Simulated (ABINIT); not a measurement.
The system is Li2O.

```
CELL_PARAMETERS angstrom
0.00000 2.32685 2.32685
2.32685 0.00000 2.32685
2.32685 2.32685 0.00000
ATOMIC_POSITIONS crystal
O 0.00000 0.00000 0.00000
Li 0.25000 0.25000 0.25000
Li 0.75000 0.75000 0.75000
```

The cell comes from a database or a generator and needn't be the stable form of this composition.

Program: ABINIT 10.8.3 (patched build). Alike in all runs: no spin polarisation; cell as given; smearing fermi-dirac 0.05 eV. Hardware: 1 thread of Arm Neoverse V1, with other jobs on the host.

Q: Order these runs on this cell by their wall time, lowest first.
A. task band structure; level PBEsol; potentials or basis PseudoDojo NC SR PBEsol v0.4.1 standard; k mesh 10 × 10 × 10; cutoff (eV) 1143; mesh quality not flagged
B. task band structure; level WC; potentials or basis JTH PAW PBE v2.0; k mesh 10 × 10 × 10; cutoff (eV) 626; fine-grid cutoff 1224.51 eV; mesh quality not flagged
C. task single point; level LDA; potentials or basis JTH PAW LDA v2.0; k mesh 4 × 4 × 4; cutoff (eV) 626; fine-grid cutoff 1224.51 eV; mesh quality coarse

A: C (3.5 s), B (40 s), A (91 s).

Caveats: some runs use coarse meshes.
